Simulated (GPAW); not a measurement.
# MgCo3C (Pm-3m) in GPAW: convergence with k mesh

Aim: find how far k mesh must go before the results for MgCo3C settle, at PBE. This setting moves, with any that are tied to it; all else stays.

Everything below comes from runs of GPAW 26.7.0. Logs are shortened: lines on timing, memory, paths and dates and some standing lists are left out, and cuts for length are marked. The log counts tension as positive stress, the text compression.

## (1) The structure

Symmetry: Pm-3m, No. 221, cubic system. Conventional cell: a = 3.762 Å, b = 3.762 Å, c = 3.762 Å, α = 90.00°, β = 90.00°, γ = 90.00°. Co (site symmetry 4/mmm) has 2 C at 1.88 Å as nearest neighbours. Mg (site symmetry m-3m) has 12 Co at 2.66 Å as nearest neighbours. Around C (site symmetry m-3m) lie 6 Co at 1.88 Å.

The cell comes from a database or a generator and needn't be the stable form of this composition.

## (2) With k mesh 2 × 2 × 2

The input, run.py:

```python
from ase import Atoms
from ase.dft.bandgap import bandgap
from ase.io import write
from ase.units import GPa
from gpaw import GPAW, PW

atoms = Atoms(['Co', 'Co', 'Co', 'Mg', 'C'],
              cell=[[3.76239029, 0.0, 0.0],
                    [0.0, 3.76239029, 0.0],
                    [0.0, 0.0, 3.76239029]],
              scaled_positions=[[0.5, 0.5, 0.0],
                                [0.5, 0.0, 0.5],
                                [0.0, 0.5, 0.5],
                                [0.0, 0.0, 0.0],
                                [0.5, 0.5, 0.5]],
              pbc=True)
atoms.set_initial_magnetic_moments([2.0, 2.0, 2.0, 0.0, 0.0])

calc = GPAW(mode=PW(800),
            xc='PBE',
            kpts={'size': (2, 2, 2), 'gamma': True},
            occupations={'name': 'fermi-dirac', 'width': 0.05},
            nbands=40,
            convergence={'density': 1e-05, 'energy': 1e-05},
            maxiter=100,
            txt='gpaw.txt')
atoms.calc = calc
energy = atoms.get_potential_energy()
forces = atoms.get_forces()
stress = atoms.get_stress()
calc.write('gs.gpw')
write('result.traj', atoms)
print(f'Energy: {energy:.6f} eV')
print('Forces (eV/A):')
print(forces.round(4))
print('Stress (GPa):', (stress / GPa).round(3))
print('Moments:', calc.get_magnetic_moments().round(3))
print('Fermi level:', round(calc.get_fermi_level(), 4), 'eV')
print(f'Gap: {bandgap(calc)[0]:.4f} eV, direct: {bandgap(calc, direct=True)[0]:.4f} eV')
```

Potentials or basis: GPAW PAW data sets (gpaw-data 1.2.1), pw.

Run with:

```
$ OMP_NUM_THREADS=1 python run.py
```

Run time: 32 s. Hardware: 1 thread of Arm Neoverse V1, shared host; peak memory 0.2 GiB.

Results:

```yaml
Free_energy: -35.3401 eV
Pressure: 3.7 GPa
Band_gap_on_the_k_mesh: none (metal or under the smearing width)
Net_moment: 1.28 μB per cell
Site_moments: Co +0.48; Mg -0.01; C -0.03 μB
```

## (3) With k mesh 3 × 3 × 3

Changes to run.py since step 2:

```diff
@@ -20,3 +20,3 @@
             xc='PBE',
-            kpts={'size': (2, 2, 2), 'gamma': True},
+            kpts={'size': (3, 3, 3), 'gamma': True},
             occupations={'name': 'fermi-dirac', 'width': 0.05},
```

Potentials or basis: GPAW PAW data sets (gpaw-data 1.2.1), pw.

Run with:

```
$ OMP_NUM_THREADS=1 python run.py
```

It took 29 s on 1 thread of Arm Neoverse V1, shared host; peak memory 0.2 GiB.

Results:

| Quantity | Value |
| --- | --- |
| Free energy | -35.9969 eV |
| Pressure | 2.4 GPa |
| Band gap on the k mesh | none (metal or under the smearing width) |
| Net moment | 0.64 μB per cell |
| Site moments | Co +0.25; Mg -0.01; C -0.01 μB |

## (4) With k mesh 4 × 4 × 4

Changes to run.py since step 3:

```diff
@@ -20,3 +20,3 @@
             xc='PBE',
-            kpts={'size': (3, 3, 3), 'gamma': True},
+            kpts={'size': (4, 4, 4), 'gamma': True},
             occupations={'name': 'fermi-dirac', 'width': 0.05},
```

Run with:

```
$ OMP_NUM_THREADS=1 python run.py
```

Wall time 58 s (1 thread of Arm Neoverse V1, shared host); peak memory 0.22 GiB.

It converged, with:

```
Free energy            : -35.9525 eV
Pressure               : 2.9 GPa
Band gap on the k mesh : none (metal or under the smearing width)
Net moment             : 0.97 μB per cell
Site moments           : Co +0.36; Mg -0.01; C -0.02 μB
```

## (5) With k mesh 5 × 5 × 5

Changes to run.py since step 4:

```diff
@@ -20,3 +20,3 @@
             xc='PBE',
-            kpts={'size': (4, 4, 4), 'gamma': True},
+            kpts={'size': (5, 5, 5), 'gamma': True},
             occupations={'name': 'fermi-dirac', 'width': 0.05},
```

Run with:

```
$ OMP_NUM_THREADS=1 python run.py
```

Run time: 60 s. Hardware: 1 thread of Arm Neoverse V1, shared host; peak memory 0.22 GiB.

Results (log left out):

* Free energy: -35.9866 eV
* Pressure: 3.0 GPa
* Band gap on the k mesh: none (metal or under the smearing width)
* Net moment: 1.07 μB per cell
* Site moments: Co +0.41; Mg -0.01; C -0.02 μB

## (6) With k mesh 6 × 6 × 6

Changes to run.py since step 5:

```diff
@@ -20,3 +20,3 @@
             xc='PBE',
-            kpts={'size': (5, 5, 5), 'gamma': True},
+            kpts={'size': (6, 6, 6), 'gamma': True},
             occupations={'name': 'fermi-dirac', 'width': 0.05},
```

Potentials or basis: GPAW PAW data sets (gpaw-data 1.2.1), pw.

Run with:

```
$ OMP_NUM_THREADS=1 python run.py
```

Wall time 1.8 min (1 thread of Arm Neoverse V1, shared host); peak memory 0.26 GiB.

The run converged. Its results:

```yaml
Free_energy: -35.9823 eV
Pressure: 2.9 GPa
Band_gap_on_the_k_mesh: none (metal or under the smearing width)
Net_moment: 1.03 μB per cell
Site_moments: Co +0.39; Mg -0.01; C -0.02 μB
```

## (7) With k mesh 7 × 7 × 7

Changes to run.py since step 6:

```diff
@@ -20,3 +20,3 @@
             xc='PBE',
-            kpts={'size': (6, 6, 6), 'gamma': True},
+            kpts={'size': (7, 7, 7), 'gamma': True},
             occupations={'name': 'fermi-dirac', 'width': 0.05},
```

Run with:

```
$ OMP_NUM_THREADS=1 python run.py
```

Run time: 1.7 min. Hardware: 1 thread of Arm Neoverse V1, shared host; peak memory 0.26 GiB.

It converged, with:

| Property | Result |
| --- | --- |
| Free energy | -35.9846 eV |
| Pressure | 2.9 GPa |
| Band gap on the k mesh | none (metal or under the smearing width) |
| Net moment | 1.07 μB per cell |
| Site moments | Co +0.41; Mg -0.01; C -0.02 μB |

## (8) With k mesh 8 × 8 × 8

Changes to run.py since step 7:

```diff
@@ -20,3 +20,3 @@
             xc='PBE',
-            kpts={'size': (7, 7, 7), 'gamma': True},
+            kpts={'size': (8, 8, 8), 'gamma': True},
             occupations={'name': 'fermi-dirac', 'width': 0.05},
```

Run with:

```
$ OMP_NUM_THREADS=1 python run.py
```

It took 2.9 min on 1 thread of Arm Neoverse V1, shared host; peak memory 0.32 GiB.

It converged, with:

* Free energy: -35.9840 eV
* Pressure: 2.9 GPa
* Band gap on the k mesh: none (metal or under the smearing width)
* Net moment: 1.03 μB per cell
* Site moments: Co +0.39; Mg -0.01; C -0.02 μB

## (9) With k mesh 10 × 10 × 10

Changes to run.py since step 8:

```diff
@@ -20,3 +20,3 @@
             xc='PBE',
-            kpts={'size': (8, 8, 8), 'gamma': True},
+            kpts={'size': (10, 10, 10), 'gamma': True},
             occupations={'name': 'fermi-dirac', 'width': 0.05},
```

Potentials or basis: GPAW PAW data sets (gpaw-data 1.2.1), pw.

Run with:

```
$ OMP_NUM_THREADS=1 python run.py
```

gpaw.txt:

```text
__  _  _
 | _ |_)|_||  |
 |__||  | ||/\| - 26.7.0

Input parameters:
  mode=PW(ecut=800.0),
  convergence={'density': 1e-05, 'energy': 1e-05},
  kpts=MonkhorstPack(size=(10, 10, 10), gamma=True),
  maxiter=100,
  nbands=40,
  occupations=Occupations(name='fermi-dirac', width=0.05),
  xc=XC(name='PBE')

Diagonalizing LCAO Hamiltonian
Converting LCAO to pw mode
   .--------.
  /|        |
 * |        |
 |Co   C    |
 | |  Co    |
 | .--------.
 |/    Co  /
 Mg-------*

Atoms  # Å, Bohr magnetons
|   | symbol |        x |        y |        z |    initial magnetic moments |
|---|--------|----------|----------|----------|-----------------------------|
| 0 |     Co | 1.881195 | 1.881195 | 0.000000 | ( 0.0000,  0.0000,  2.0000) |
| 1 |     Co | 1.881195 | 0.000000 | 1.881195 | ( 0.0000,  0.0000,  2.0000) |
| 2 |     Co | 0.000000 | 1.881195 | 1.881195 | ( 0.0000,  0.0000,  2.0000) |
| 3 |     Mg | 0.000000 | 0.000000 | 0.000000 | ( 0.0000,  0.0000,  0.0000) |
| 4 |      C | 1.881195 | 1.881195 | 1.881195 | ( 0.0000,  0.0000,  0.0000) |

Unit cell  # Å
| periodic |        x |        y |        z |  lengths |    angles |
|----------|----------|----------|----------|----------|-----------|
|      yes | 3.762390 | 0.000000 | 0.000000 | 3.762390 | 90.000000 |
|      yes | 0.000000 | 3.762390 | 0.000000 | 3.762390 | 90.000000 |
|      yes | 0.000000 | 0.000000 | 3.762390 | 3.762390 | 90.000000 |

Number of symmetries: 48
Symmetry operations  # r_c * U_cc + t_c -> r_c
|    | kind |            matrix            |
|----|------|------------------------------|
|  0 |  E   |  1, 0, 0,  0, 1, 0,  0, 0, 1 |
|  1 |  σ   |  1, 0, 0,  0, 1, 0,  0, 0,-1 |
|  2 |  σ   |  1, 0, 0,  0, 0, 1,  0, 1, 0 |
|  3 |  C4  |  1, 0, 0,  0, 0, 1,  0,-1, 0 |
|  4 |  C4  |  1, 0, 0,  0, 0,-1,  0, 1, 0 |
|  5 |  σ   |  1, 0, 0,  0, 0,-1,  0,-1, 0 |
|  6 |  σ   |  1, 0, 0,  0,-1, 0,  0, 0, 1 |
|  7 |  C2  |  1, 0, 0,  0,-1, 0,  0, 0,-1 |
|  8 |  σ   |  0, 1, 0,  1, 0, 0,  0, 0, 1 |
|  9 |  C2  |  0, 1, 0,  1, 0, 0,  0, 0,-1 |
| 10 |  C3  |  0, 1, 0,  0, 0, 1,  1, 0, 0 |
| 11 |  S6  |  0, 1, 0,  0, 0, 1, -1, 0, 0 |
| 12 |  S6  |  0, 1, 0,  0, 0,-1,  1, 0, 0 |
| 13 |  C3  |  0, 1, 0,  0, 0,-1, -1, 0, 0 |
| 14 |  C4  |  0, 1, 0, -1, 0, 0,  0, 0, 1 |
| 15 |  S4  |  0, 1, 0, -1, 0, 0,  0, 0,-1 |
| 16 |  C3  |  0, 0, 1,  1, 0, 0,  0, 1, 0 |
| 17 |  S6  |  0, 0, 1,  1, 0, 0,  0,-1, 0 |
| 18 |  σ   |  0, 0, 1,  0, 1, 0,  1, 0, 0 |
| 19 |  C4  |  0, 0, 1,  0, 1, 0, -1, 0, 0 |
| 20 |  C2  |  0, 0, 1,  0,-1, 0,  1, 0, 0 |
| 21 |  S4  |  0, 0, 1,  0,-1, 0, -1, 0, 0 |
| 22 |  S6  |  0, 0, 1, -1, 0, 0,  0, 1, 0 |
| 23 |  C3  |  0, 0, 1, -1, 0, 0,  0,-1, 0 |
| 24 |  S6  |  0, 0,-1,  1, 0, 0,  0, 1, 0 |
| 25 |  C3  |  0, 0,-1,  1, 0, 0,  0,-1, 0 |
| 26 |  C4  |  0, 0,-1,  0, 1, 0,  1, 0, 0 |
| 27 |  σ   |  0, 0,-1,  0, 1, 0, -1, 0, 0 |
| 28 |  S4  |  0, 0,-1,  0,-1, 0,  1, 0, 0 |
| 29 |  C2  |  0, 0,-1,  0,-1, 0, -1, 0, 0 |
| 30 |  C3  |  0, 0,-1, -1, 0, 0,  0, 1, 0 |
| 31 |  S6  |  0, 0,-1, -1, 0, 0,  0,-1, 0 |
| 32 |  C4  |  0,-1, 0,  1, 0, 0,  0, 0, 1 |
| 33 |  S4  |  0,-1, 0,  1, 0, 0,  0, 0,-1 |
| 34 |  S6  |  0,-1, 0,  0, 0, 1,  1, 0, 0 |
| 35 |  C3  |  0,-1, 0,  0, 0, 1, -1, 0, 0 |
| 36 |  C3  |  0,-1, 0,  0, 0,-1,  1, 0, 0 |
| 37 |  S6  |  0,-1, 0,  0, 0,-1, -1, 0, 0 |
| 38 |  σ   |  0,-1, 0, -1, 0, 0,  0, 0, 1 |
| 39 |  C2  |  0,-1, 0, -1, 0, 0,  0, 0,-1 |
| 40 |  σ   | -1, 0, 0,  0, 1, 0,  0, 0, 1 |
| 41 |  C2  | -1, 0, 0,  0, 1, 0,  0, 0,-1 |
| 42 |  C2  | -1, 0, 0,  0, 0, 1,  0, 1, 0 |
| 43 |  S4  | -1, 0, 0,  0, 0, 1,  0,-1, 0 |
| 44 |  S4  | -1, 0, 0,  0, 0,-1,  0, 1, 0 |
| 45 |  C2  | -1, 0, 0,  0, 0,-1,  0,-1, 0 |
| 46 |  C2  | -1, 0, 0,  0,-1, 0,  0, 0, 1 |
| 47 |  i   | -1, 0, 0,  0,-1, 0,  0, 0,-1 |

BZ-sampling:
  Number of BZ points: 1000
  Number of IBZ points: 56

  Monkhorst-Pack size: [10, 10, 10]
  Monkhorst-Pack shift: [0.05, 0.05, 0.05]

K-points  # in reciprocal-cell coordinates
|     |                                coordinates |     weight |
|-----|--------------------------------------------|------------|
|   0 | (  0.00000000,   0.00000000,   0.00000000) | 0.00100000 |
|   1 | (  0.10000000,   0.00000000,   0.00000000) | 0.00600000 |
|   2 | (  0.10000000,   0.10000000,   0.00000000) | 0.01200000 |
|   3 | (  0.10000000,   0.10000000,   0.10000000) | 0.00800000 |
|   4 | (  0.20000000,   0.00000000,   0.00000000) | 0.00600000 |
|   5 | (  0.20000000,   0.10000000,   0.00000000) | 0.02400000 |
|   6 | (  0.20000000,   0.10000000,   0.10000000) | 0.02400000 |
|   7 | (  0.20000000,   0.20000000,   0.00000000) | 0.01200000 |
|   8 | (  0.20000000,   0.20000000,   0.10000000) | 0.02400000 |
|   9 | (  0.20000000,   0.20000000,   0.20000000) | 0.00800000 |
| ... |                                            |            |
|  55 | (  0.50000000,   0.50000000,   0.50000000) | 0.00100000 |

Plane wave coefficients: 2800
Cutoff: 800.0 eV

Spin-components: 2 (collinear spins)
Bands:           40
Projectors:      28
Spin-degeneracy: 1
Datatype:        complex128

Parallelization:
  kpt:    1
  domain: 1
  band:   1

Density:
  Valence electrons: 41.0
  Components: 2
  Grid points: [25 25 25]
  Charge: 0.0  # |e|

Potential:
  Grid points: [25 25 25]

species:
  Co:
    name:    Cobalt
    Z:       27.0
    valence: 9
    core:    18
    charge:  0.0  # [|e|]
    compensation charges:
      type: gauss
      rc: 0.32  # [Å]
      lmax: 2
    cutoffs:
      filter: 1.87  # [Å]
      core: 2.55  # [Å]
    projectors
    | kind |    occ | energy [eV] | rcut [Å] |
    |------|--------|-------------|----------|
    |   4s |  2.000 |      -5.469 |    1.005 |
    |   4p |  0.000 |      -1.277 |    1.058 |
    |   3d |  7.000 |      -8.205 |    1.005 |
    |    s |        |      21.742 |    1.005 |
    |    p |        |      25.934 |    1.058 |
    |    d |        |      19.007 |    1.005 |

    Using partial waves for Co as LCAO basis

  Mg:
    name:    Magnesium
    Z:       12.0
    valence: 10
    core:    2
    charge:  0.0  # [|e|]
    compensation charges:
      type: gauss
      rc: 0.33  # [Å]
      lmax: 2
    cutoffs:
      filter: 1.86  # [Å]
      core: 0.54  # [Å]
    projectors
    | kind |    occ | energy [eV] | rcut [Å] |
    |------|--------|-------------|----------|
    |   2s |  2.000 |     -79.840 |    1.090 |
    |   3s |  2.000 |      -4.705 |    1.090 |
    |   2p |  6.000 |     -46.613 |    1.085 |
    |   3p |  0.000 |      -1.330 |    1.085 |
    |    d |        |       0.000 |    1.037 |

    Using partial waves for Mg as LCAO basis

  C:
    name:    Carbon
    Z:       6.0
    valence: 4
    core:    2
    charge:  0.0  # [|e|]
    compensation charges:
      type: gauss
      rc: 0.20  # [Å]
      lmax: 2
    cutoffs:
      filter: 1.14  # [Å]
      core: 1.14  # [Å]
    projectors
    | kind |    occ | energy [eV] | rcut [Å] |
    |------|--------|-------------|----------|
    |   2s |  2.000 |     -13.751 |    0.635 |
    |   2p |  2.000 |      -5.284 |    0.635 |
    |    s |        |      13.461 |    0.635 |
    |    p |        |      21.927 |    0.635 |
    |    d |        |       0.000 |    0.635 |

    Using partial waves for C as LCAO basis

Reference energy: -120185.402721  # eV

eigensolver:
  PPCG
  Converge bands: occupied
  niter=2

density mixing:
  MSR1-Mixer
  Pratt-step length: 0.05
  Maximum mixing coefficient: 0.75
  Old densities: 10
  SVD Regularization: 0.005
  Good broyden scale: 1.0
  Trust region scale: 1.0
  Backstep threshold: 4.0
  History deletion threshold: 6.0
  Fourier metric: weight=20.0, sigma=0.015

occupation numbers:
  Fermi-Dirac:
    width: 0.0500  # eV

poisson solver:
  ecut: 6400.0  # eV

xc functional:
  name: PBE with 2 nearest neighbor stencil

convergence criteria:
- Maximum integral of absolute [dens]ity change: 1e-05 electrons / valence electron
- Maximum [total energy] change in last 3 cyles: 1e-05 eV / valence electron
- Maximum integral of absolute [eigenst]ate change: 4e-08 eV^2 / valence electron
maximum number of iterations: 100

SCF iterations
|iter     | |      energy | eigst |  dens |  magmom |
|---------|-|-------------|-------|-------|---------|
|iter:   1| |  -36.323178 | +0.65 |       |  +6.0115|
|iter:   2| |  -36.128529 | -1.47 | -0.99 |  +5.9102|
|iter:   3| |  -36.696216 | -1.29 | -1.02 |  +4.1482|
|iter:   4| |  -36.117300 | -1.08 | -0.93 |  +3.7258|
|iter:   5| |  -35.764151 | -1.75 | -1.17 |  +3.1069|
|iter:   6| |  -35.885374 | -2.56 | -1.49 |  +1.7926|
|iter:   7| |  -35.949033 | -2.85 | -1.71 |  +0.6640|
|iter:   8| |  -35.962273 | -3.22 | -1.78 |  +1.3563|
|iter:   9| |  -35.971048 | -3.47 | -2.12 |  +0.9256|
|iter:  10| |  -35.971990 | -4.61 | -2.39 |  +1.0226|
|iter:  11| |  -35.972018 | -5.64 | -3.05 |  +1.0365|
|iter:  12| |  -35.972047c| -6.44 | -3.43 |  +1.0518|
|iter:  13| |  -35.972044c| -7.75c| -4.40 |  +1.0508|
|iter:  14| |  -35.972043c| -8.18c| -5.02c|  +1.0505|

Converged in 14 steps
Energy contributions relative to reference atoms: (reference = -120185.402721)

Energy contributions:
  Kinetic:          41.319912
  Coulomb:         -33.069049
  Zero:             -0.172563
  External:          0.000000
  Xc:              -44.038474
  Entropy:          -0.023740
  Spinorbit:         0.000000
  ----------------------------
  Free energy:     -35.983913
  Extrapolated:    -35.972043

dipole moment: (-15.539609, -15.539609, -15.539609)  # |e|*Ang

Total magnetic moment: (0.000000, 0.000000, 1.050520)

Local magnetic moments
|        x |        y |         z |
|----------|----------|-----------|
| 0.000000 | 0.000000 |  0.399358 |  # Co   0
| 0.000000 | 0.000000 |  0.399358 |  # Co   1
| 0.000000 | 0.000000 |  0.399358 |  # Co   2
| 0.000000 | 0.000000 | -0.012386 |  # Mg   3
| 0.000000 | 0.000000 | -0.020106 |  # C    4

Fermi level: 9.244
Eigenvalues  # (at kpt = [0.000, 0.000, 0.000])
| band index |      eig [eV] | occ [0-1] |      eig [eV] | occ [0-1] |
|------------|---------------|-----------|---------------|-----------|
|          0 |       -65.429 |     1.000 |       -65.436 |     1.000 |
|        ... |               |           |               |           |
|         13 |         6.214 |     1.000 |         6.624 |     1.000 |
|         14 |         8.086 |     1.000 |         8.385 |     1.000 |
|         15 |         8.086 |     1.000 |         8.385 |     1.000 |
|         16 |         8.344 |     1.000 |         8.582 |     1.000 |
|         17 |         8.344 |     1.000 |         8.582 |     1.000 |
|         18 |         8.344 |     1.000 |         8.582 |     1.000 |
[... 8 lines left out ...]
|         27 |        15.199 |     0.000 |        15.442 |     0.000 |
|         28 |        15.199 |     0.000 |        15.442 |     0.000 |
|        ... |               |           |               |           |
|         39 |        27.759 |     0.000 |        27.713 |     0.000 |

No gap
No difference between direct/indirect transitions

Forces  # eV/Ang
|        x |        y |        z |
|----------|----------|----------|
|  0.00000 | -0.00000 | -0.00000 |  # Co   0
|  0.00000 | -0.00000 | -0.00000 |  # Co   1
| -0.00000 |  0.00000 |  0.00000 |  # Co   2
|  0.00000 |  0.00000 |  0.00000 |  # Mg   3
|  0.00000 |  0.00000 |  0.00000 |  # C    4

Stress tensor  # eV/Ang^3
|         x |         y |         z |
|-----------|-----------|-----------|
| -0.018115 |  0.000000 |  0.000000 |
|  0.000000 | -0.018115 |  0.000000 |
|  0.000000 |  0.000000 | -0.018115 |

# Writing to gs.gpw (mode='')
```

Run time: 4.4 min. Hardware: 1 thread of Arm Neoverse V1, shared host; peak memory 0.41 GiB.

What came out:

| Quantity | Value |
| --- | --- |
| Free energy | -35.9839 eV |
| Pressure | 2.9 GPa |
| Band gap on the k mesh | none (metal or under the smearing width) |
| Net moment | 1.05 μB per cell |
| Site moments | Co +0.40; Mg -0.01; C -0.02 μB |

## (10) The series at a glance

| k mesh | energy less the tightest run, at zero smearing (meV/atom) | pressure (GPa) | largest site moment (μB) | SCF cycles | CPU time (s) | peak memory (GiB) |
| --- | --- | --- | --- | --- | --- | --- |
| 2 × 2 × 2 | 128.15 | 3.65 | 0.48 | 18 | 32 | 0.2 |
| 3 × 3 × 3 | -2.22 | 2.40 | 0.25 | 16 | 29 | 0.2 |
| 4 × 4 × 4 | 6.35 | 2.89 | 0.36 | 15 | 58 | 0.22 |
| 5 × 5 × 5 | -0.35 | 2.99 | 0.41 | 16 | 60 | 0.22 |
| 6 × 6 × 6 | 0.30 | 2.89 | 0.39 | 15 | 110 | 0.26 |
| 7 × 7 × 7 | -0.16 | 2.92 | 0.41 | 15 | 100 | 0.26 |
| 8 × 8 × 8 | -0.11 | 2.87 | 0.39 | 15 | 180 | 0.32 |
| 10 × 10 × 10 | 0.00 | 2.90 | 0.40 | 14 | 270 | 0.41 |

Against the tightest run, the energy stays within 1 meV/atom from 5 × 5 × 5 on; the pressure stays within 0.1 GPa from 4 × 4 × 4 on; the largest site moment stays within 0.02 μB from 5 × 5 × 5 on. Meshes of other sizes hit other points, so gaps and Fermi surfaces needn't settle smoothly. The tightest run that finished is the yardstick and may itself not be fully converged.
